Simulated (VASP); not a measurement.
## AlP: single point with LDA

**What was measured.**

From a printed reference work, data compilation, for a bulk crystal of AlP at 4.2 K: band gap 2.505 eV (indirect).

The system is AlP.

```
P Al
1.0
     0.00000    2.72550    2.72550
     2.72550    0.00000    2.72550
     2.72550    2.72550    0.00000
P Al
1 1
Cartesian
  4.0882 4.0882 4.0882
  0.0000 0.0000 0.0000
```

| Item | Value |
| --- | --- |
| Program | VASP 6.6.1 |
| Task | single point |
| Functional | LDA |
| Potentials or basis | VASP PAW LDA potentials, release 64 (P, Al) |
| Cutoff | 500 eV |
| k mesh | 10 × 10 × 10 |
| Occupations | fermi-dirac, width 0.05 eV |
| Spin | no spin polarisation |
| Dipole correction | no |
| Further INCAR settings | ALGO = Normal; EDIFF = 1e-06; NBANDS = 11 |

```json
{
  "Pressure": "-0.8 GPa",
  "Band gap on the k mesh": "1.43 eV, indirect (least direct gap 3.16 eV)"
}
```

Levels at points of the mesh, in eV from the valence-band top:
```csv
k point,band 1,band 2,band 3,band 4,band 5,band 6,band 7,band 8,band 9
"(0.00, 0.00, 0.00)",-11.53,0.00,0.00,0.00,3.16,4.48,4.48,4.48,8.82
"(0.50, 0.00, 0.00)",-9.82,-5.60,-0.77,-0.77,2.69,4.73,4.73,8.08,11.52
"(0.50, 0.50, 0.00)",-9.15,-5.37,-2.13,-2.13,1.43,2.33,10.93,10.93,11.88
```

It took 8.5 s on 1 thread of AMD EPYC 9R45 96-Core Processor (Zen 5), with other jobs on the host, peak memory 0.11 GiB.

Against the measured gap of AlP, 2.505 eV (indirect; 4.2 K; a printed reference work, data compilation), the calculated 1.43 eV is off by -1.07 eV. The value is that of LDA on a finite k mesh, which can miss the band edges, without temperature or zero-point motion. Semilocal functionals fall short of measured gaps as a rule.
